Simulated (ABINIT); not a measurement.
InP:

```xyz
4
Lattice="4.1681 0.0000 0.0000 -2.0841 3.6097 0.0000 0.0000 0.0000 6.8400" Properties=species:S:1:pos:R:3 pbc="T T T"
In    0.0000    2.4065    0.0013
In    2.0841    1.2032    3.4213
P     0.0000    2.4065    2.5637
P     2.0841    1.2032    5.9837
```

Measurements of this composition are mostly on another form, of space group No. 216.

Base run:

| Property | Result |
| --- | --- |
| Program | ABINIT 10.8.3 (patched build) |
| Functional | r2SCAN |
| Potentials or basis | JTH PAW PBE v2.0 |
| Cutoff | 707 eV |
| k mesh | 7 × 7 × 4 |
| Occupations | fermi-dirac, width 0.05 eV |
| Spin | no spin polarisation |

Its results: band gap on the k mesh 1.08 eV, direct; pressure -0.2 GPa.

Problem. The run is repeated on the same cell with these changes: functional from r2SCAN to PBEsol; cutoff from 707 eV to 599 eV; fine-grid cutoff from 1306.15 eV to 1197.3 eV. What comes out?

Solution. Band gap on the k mesh 0.55 eV, direct; pressure -0.9 GPa.

Caveats: the PAW data sets were made with another functional, which shifts forces and pressure a little; spin-orbit coupling is left out, which moves the levels of the heavy elements.

Wall-clock times with 4 atoms in the input: PBEsol band structure, 2.2 min; r2SCAN band structure, 8.3 min. They ran on one thread of Intel Xeon 6975P-C (Granite Rapids). Launch command: `abinit run.abi > log 2>&1`. This isn't a like-for-like benchmark. The hosts were shared with other jobs.
